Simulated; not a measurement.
The elements of this relaxed crystal are hidden behind letters.

```
lattice vectors (Å)
  -2.0633    2.0633    6.4039
   2.0633   -2.0633    6.4039
   2.0633    2.0633   -6.4039
fractional positions
X 0.6477 0.6477 0.0000
X 0.3523 0.3523 0.0000
Z 0.0000 0.0000 0.0000
Q 0.5000 0.0000 0.5000
Q 0.0000 0.5000 0.5000
Q 0.8353 0.8353 0.0000
Q 0.1647 0.1647 0.0000
```

Method: DFT PBE, scalar-relativistic, plane waves, PAW. Cutoff 420 eV, Γ-centred 8×8×8 mesh (7-atom cell), Gaussian smearing of 0.02 eV, no spin polarisation.

```
Space group                              : I4/mmm (No. 139)
Conventional cell                        : a = 4.127 Å, c = 12.808 Å
Volume per atom                          : 15.58 Å³
Density                                  : 6.36 g/cm³
Formation energy                         : −3.133 eV/atom
Gap on the 8×8×8 mesh of the 7-atom cell : 3.69 eV
```

Energies are uncorrected and count from the elements' standard states at the same level.

**Question.** X is an s-block element of period 5, Z is a d-block element of period 6 and Q is a p-block element of period 2. Which elements are they?

**Answer.** X = Sr, Z = Hf, Q = O, so the formula is Sr2HfO4. Density times volume gives a mean mass of 6.36 × 15.58/1.6605 = 59.7 u per atom, and this set has 59.7 u. Sr has 1 O at 2.40 Å, 8 O at 2.80–2.93 Å and 4 Hf at 3.48 Å; around Hf lie 6 O at 2.06–2.11 Å and 8 Sr at 3.48 Å; O on a site of symmetry mmm is surrounded by 2 Hf at 2.06 Å and 4 Sr at 2.80 Å; 1 more site not described. Other sets within the hints have nearly the same mass, so mass alone doesn't settle it; this one was computed.

Spin–orbit coupling, which can matter for Hf, is left out. Kohn–Sham gaps at this level usually fall short of measured ones. A structure relaxed within its symmetry needn't be a true minimum.

Wall times with 7 atoms in the input, where recorded: PBE single point, 10 s; PBE cell relaxation (2 runs), 63 to 95 s each. They ran on one thread of Arm Neoverse V1. Launch command: `dft run input.yaml --threads 1 --pin off --max-ram 2560MiB --backend cpu --events-out ev --progress --plain --runs-dir out`. The times give a sense of scale, and aren't a controlled comparison. The hosts were shared with other jobs. The program was a development build.
